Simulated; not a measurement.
**Collinear states of FeCo₃**

Method: DFT PBE, scalar-relativistic, plane waves, PAW.

```
Fe Co
1.0
     3.53570    0.00000    0.00000
     0.00000    3.53570    0.00000
     0.00000    0.00000    3.53570
Fe Co
1 3
Cartesian
  0.0000 0.0000 0.0000
  1.7679 1.7679 0.0000
  1.7679 0.0000 1.7679
  0.0000 1.7679 1.7679
```

The plane-wave cutoff is 420 eV, the Γ-centred k-mesh is 12×12×12 and the occupation rule is Gaussian smearing, 0.1 eV. The list of starting moments (μB, in atom order) is 4 3 3 3 and the check for lower electronic states after the SCF is off.

Each order was relaxed in cell and atoms. Site moments are spin moments in atom-centred spheres that scale with the neighbour distance. The states are those that the runs reached from these starts; a lower one can exist. No antiferromagnetic start is among these.

Task: Starts tried: no spin; ferromagnetic. Which state comes out lowest, and what are the moments?

Result: The lowest state is ferromagnetic, reached from the start “ferromagnetic”, with site moments (μB) Fe +2.63, Co +1.69 (×3).

| start | ends | energy above lowest (meV/atom) | site moments (μB) | gap on mesh (eV) | volume (Å³/atom) |
| --- | --- | --- | --- | --- | --- |
| no spin | non-magnetic | 177 | none over 0.05 | metal | 10.29 |
| ferromagnetic | ferromagnetic | 0.00 | Fe +2.63, Co +1.69 (×3) | metal | 11.14 |

Cost: 2 runs of about 2.3 core-minutes in all, on Intel Xeon Platinum 8259CL (Skylake/Cascade Lake) (shared hosts).